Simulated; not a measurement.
ZrRh: pressure against volume, fitted

```yaml
crystal:
  lattice:
    - [3.29500, 0.00000, 0.00000]
    - [0.00000, 3.29500, 0.00000]
    - [0.00000, 0.00000, 3.29500]
  atoms:
    - { symbol: Zr, position: [0.50000, 0.50000, 0.50000] }
    - { symbol: Rh, position: [0.00000, 0.00000, 0.00000] }
```

Atoms are numbered in the order listed.

The geometry is COD entry 1523579, unchecked; take it as a test cell.

Spin polarisation is left out, and whether a magnetic state lies lower isn't shown here.

All numbers below come from DFT, PBEsol, all-electron LAPW, scalar-relativistic.

Settings: a Γ-centred 11×11×11 k mesh, Fermi–Dirac smearing of 0.05 eV, basis error target 1 meV/atom, no spin polarisation.

The cell is scaled evenly. Fractional coordinates are held (clamped ions).

```csv
V (Å³/atom),P (GPa)
16.814,4.71
17.171,0.72
17.529,-2.87
17.708,-4.53
17.887,-6.11
18.066,-7.60
18.245,-9.02
18.960,-13.98
```

(1) Fit a third-order Birch–Murnaghan curve to the pressures.

(2) Predict the pressure at the withheld volume, 18.602 Å³/atom.

## Answers

(1) P = (3B0/2)(y^(7/2) − y^(5/2))[1 + (3/4)(B0′ − 4)(y − 1)] with y = (V0/V)^(2/3) fits within 0.01 GPa for V0 = 17.240 Å³/atom, B0 = 178.8 GPa and B0′ = 4.12.

(2) There y = 0.9506, so the fit gives -11.63 GPa; the run gave -11.63 GPa.

Time and hardware: 9 timed runs behind this (inputs of 2 atoms) needed 16 to 41 s of wall time each (median 21 s), on one thread of Arm Neoverse V1 or Intel Xeon Platinum 8488C (Sapphire Rapids). Launch command: `dft run input.yaml --threads 1 --pin off --max-ram 3072MiB --backend cpu --events-out ev --progress --plain --runs-dir out`. The hosts were shared, and the program was a development build.
